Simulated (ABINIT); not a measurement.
Set up this calculation in ABINIT 10.8.3 (patched build), as the native input.

- Task: single point
- Functional: PBE
- Potentials or basis: JTH PAW PBE v2.0
- Cutoff: 408 eV
- k mesh: 7 × 7 × 5
- Occupations: fermi-dirac, width 0.05 eV
- Spin: no spin polarisation
- Fine-grid cutoff: 816.342 eV

The structure of TiSe lies in POSCAR:

```
TiSe
1.0
    4.1783570000      0.0000000000      0.0000000000
    0.0000000000      4.1783570000      0.0000000000
    0.0000000000      0.0000000000      5.9844230000
Se Ti
2 2
Direct
    0.0000000000      0.5000000000      0.7605560000  Se
    0.5000000000      0.0000000000      0.2394440000  Se
    0.0000000000      0.0000000000      0.0000000000  Ti
    0.5000000000      0.5000000000      0.0000000000  Ti
```

The cell comes from a database or a generator and needn't be the stable form of this composition.

One way to write it, as run:

run.abi

```
pp_dirpath "./"
pseudos "Se.GGA_PBE-JTH.xml, Ti.GGA_PBE-JTH.xml"

structure "poscar:POSCAR"
natom 4

ecut 15.0
pawecutdg 30.0
pawxcdev 0

kptopt 1
ngkpt 7 7 5
nshiftk 1
shiftk 0.0 0.0 0.0

ixc 11

nband 22
occopt 3
tsmear 0.00183747

nstep 100
tolvrs 1.0e-9

iomode 3
prtwf 0
prtden 0
prteig 0
prtebands 0
```

Potentials or basis: JTH PAW PBE v2.0.

Launch:

```bash
$ abinit run.abi > log 2>&1
```

Results of the run:

| Quantity | Value |
| --- | --- |
| Pressure | 0.0 GPa |
| Largest force | 0.020 eV/Å |
| Band gap on the k mesh | none (metal or under the smearing width) |
| Valence electrons inside the program's atomic spheres | Se 4.03; Ti 10.20 |

Caveat: this functional lacks dispersion, which binds the layers, so the pressure and a relaxed spacing across them are unreliable.

Wall time 51 s on 1 thread of Arm Neoverse V2 (shared host), peak memory 0.14 GiB.
